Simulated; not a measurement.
# Sensitivity of the gradients in BiF3 with Al replacing Bi to the input

Cell: a supercell of BiF3 (space group Pnma) built from an entry of the Crystallography Open Database (COD), with all atoms left at the host's positions.

```cif
data_AlBi7F24
_symmetry_space_group_name_H-M 'Cm'
_symmetry_Int_Tables_number 8
_cell_length_a 9.6828
_cell_length_b 14.0306
_cell_length_c 8.1542
_cell_angle_alpha 90.000
_cell_angle_beta 126.422
_cell_angle_gamma 90.000
loop_
_atom_site_label
_atom_site_type_symbol
_atom_site_symmetry_multiplicity
_atom_site_Wyckoff_symbol
_atom_site_fract_x
_atom_site_fract_y
_atom_site_fract_z
Al Al 2 a 0.4651 0.5000 0.6453
Bi2 Bi 2 a 0.9651 0.5000 0.6453
Bi3 Bi 4 b 0.3198 0.2500 0.8547
Bi5 Bi 2 a 0.4302 0.5000 0.1453
Bi6 Bi 2 a 0.9302 0.5000 0.1453
Bi7 Bi 4 b 0.2849 0.2500 0.3547
F9 F 4 b 0.7188 0.4039 0.8348
F10 F 4 b 0.2188 0.4039 0.8348
F11 F 4 b 0.3840 0.3461 0.6652
F12 F 4 b 0.8840 0.3461 0.6652
F13 F 4 b 0.3660 0.5961 0.3348
F14 F 4 b 0.8660 0.5961 0.3348
F15 F 4 b 0.0312 0.1539 0.1652
F16 F 4 b 0.0312 0.6539 0.1652
F25 F 2 a 0.1705 0.0000 0.4639
F26 F 2 a 0.1705 0.5000 0.4639
F27 F 4 b 0.2066 0.7500 0.0361
F29 F 2 a 0.0434 0.5000 0.9639
F30 F 2 a 0.0434 0.0000 0.9639
F31 F 4 b 0.0795 0.2500 0.5361
```

One atom of each set is listed; the run and its k-mesh use a cell of 32 atoms with edges of 8.52, 8.15, 9.61 Å.

Reference run. Computed with an electronic-structure code: DFT, PBE, plane waves and PAW, scalar-relativistic, 420 eV cutoff, Γ-centred 3×3×3 k-points, Fermi–Dirac smearing 0.01 eV.

Question: The input is changed as follows: `basis.ecutwfc`: not typed → 800 eV. What happens to V_zz (10²¹ V/m²) and η?

Answer: 

```json
{"site": "Al", "V_zz reference": "0.87", "η reference": "0.36", "V_zz changed": "0.87", "η changed": "0.36"}
{"site": "Bi3", "V_zz reference": "9.21", "η reference": "0.75", "V_zz changed": "9.21", "η changed": "0.75"}
{"site": "Bi5", "V_zz reference": "9.75", "η reference": "0.66", "V_zz changed": "9.76", "η changed": "0.66"}
{"site": "Bi6", "V_zz reference": "8.77", "η reference": "0.54", "V_zz changed": "8.77", "η changed": "0.54"}
{"site": "Bi7", "V_zz reference": "9.41", "η reference": "0.78", "V_zz changed": "9.42", "η changed": "0.77"}
{"site": "F11", "V_zz reference": "9.63", "η reference": "0.86", "V_zz changed": "9.65", "η changed": "0.86"}
{"site": "F12", "V_zz reference": "-7.09", "η reference": "0.77", "V_zz changed": "-7.11", "η changed": "0.77"}
{"site": "F13", "V_zz reference": "-9.12", "η reference": "0.29", "V_zz changed": "-9.14", "η changed": "0.28"}
{"site": "F25", "V_zz reference": "9.69", "η reference": "0.69", "V_zz changed": "9.72", "η changed": "0.69"}
{"site": "F26", "V_zz reference": "12.43", "η reference": "0.58", "V_zz changed": "12.46", "η changed": "0.58"}
{"site": "F30", "V_zz reference": "13.53", "η reference": "0.47", "V_zz changed": "13.56", "η changed": "0.47"}
{"site": "F31", "V_zz reference": "10.01", "η reference": "0.60", "V_zz changed": "10.03", "η changed": "0.60"}
```

The largest change of V_zz is on F30, from 13.53 to 13.56. The table leaves out 8 of the 20 sites, with |V_zz| up to 9.95; their tensors move by 0.03 at most along any direction. The statements above cover all sites. SCF iterations: 8 and 8.

On the reference run: The defect repeats with the cell of 32 atoms, so it feels its images: sites between two images don't show the values beside a lone defect, and zeros or small values of η there can come from the images' arrangement. Bi and F carry a gradient in the pure host already, so the values there aren't the defect's effect alone. Spin–orbit coupling is left out, which by the program's warning shifts gradients at and beside heavy atoms such as Bi by some per cent, and by up to a factor of two. The neighbours have not yet relaxed around the defect (largest force 2.2 eV/Å), so a real crystal will differ.

Of two timed runs behind this (inputs of 32 atoms), the shorter took 2.5 min of wall time and the longer 7.2 min, on one thread of Arm Neoverse V1. Launch command: `dft run input.yaml --threads 1 --pin off --max-ram 3072MiB --backend cpu --events-out ev --progress --plain --runs-dir out`. The machines were shared, so the times are rough. The program was a development build.
